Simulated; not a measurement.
Crystal: HgS.

```xyz
2
Lattice="0.0000 2.9259 2.9259 2.9259 0.0000 2.9259 2.9259 2.9259 0.0000" Properties=species:S:1:pos:R:3 pbc="T T T"
Hg    0.0000    0.0000    0.0000
S     4.3888    4.3888    4.3888
```

Measurements of this composition are mostly on another form, of space group No. 152.

Base run:

```yaml
Program: an electronic-structure code
Functional: HSE06
Potentials_or_basis: built-in PAW
Cutoff: "420 eV (not typed: the program's choice for these potentials)"
k_mesh: 6 × 6 × 6
Occupations: fermi-dirac, width 0.05 eV
Spin: no spin polarisation
```

Its results: band gap on the k mesh 0.43 eV, direct; pressure 2.4 GPa.

Q: The run is repeated on the same cell with these changes: functional from HSE06 to PBE0. What comes out?

A: Band gap on the k mesh 1.03 eV, direct; pressure 2.2 GPa.

Caveats: spin-orbit coupling is left out, which moves the levels of the heavy elements; the PAW data sets come from PBE, with cores solved anew for the run's functional, which leaves a small shift of forces and pressure; the thresholds are loose for stress.

Wall-clock times with 2 atoms in the input: PBE0 single point, 23 s; HSE06 band structure, 64 s. They ran on one NVIDIA H100 GPU, with 2 threads of AMD EPYC 7R13 (Zen 3). Each time covers all that its run computed. The hosts were shared with other jobs. The program was a development build.
